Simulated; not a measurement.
Structure from Materials Project entry mp-1226716 (possibly hypothetical), not relaxed further.

A run on CdAg: DFT, PBEsol, all-electron LAPW, scalar-relativistic. The input:

```yaml
crystal:
  lattice:
    - [1.6806216, -2.39927887, 0.0]
    - [1.6806216, 2.39927887, 0.0]
    - [0.0, 0.0, 4.69335226]
  atoms:
    - { symbol: Cd, position: [0.5, 0.5, 0.5] }
    - { symbol: Ag, position: [0.0, 0.0, 0.0] }
kpoints:
  mp_grid: { grid: [15, 15, 9] }
scf:
  occupations: { method: fermi_dirac, width: 0.03 }
hamiltonian:
  xc: pbesol
  pseudopotentials:
    kind: all_electron
    lapw: { basis_error: 0.0005, muffin_tin_radii: { Ag: 1.616, Cd: 1.616 } }
output:
  forces: true
  stress: true
  eigenvalues: true
```

Did this run give a result to trust?

No. The input was rejected before any iteration. The typed spheres overlap: twice 1.616 Å exceeds the shortest distance, 2.886 Å; smaller radii, or none typed, cure it. It says:
```
Error: `kind: all_electron` solves this crystal on LAPW (the input types lapw, or this build lists no dataset of some species for it), and no LAPW basis is found for it: the given muffin-tin radii of Ag and Ag, or the smallest supported ones, add up to 3.232 Å, and 2.929 Å are free between these atoms; give smaller radii, or leave one out; where each species has a listed dataset, leave lapw and dirac_shells out and run without spin–orbit coupling, or set another kind (and leave the keys of all_electron out)
```

Run time: the run behind this (2 atoms in its input) lasted 0.1 s of wall time on one thread of Arm Neoverse V1. Launch command: `dft run input.yaml --threads 1 --pin off --max-ram 2048MiB --backend cpu --events-out ev --progress --plain --runs-dir out`. The host was shared, and the program was a development build.
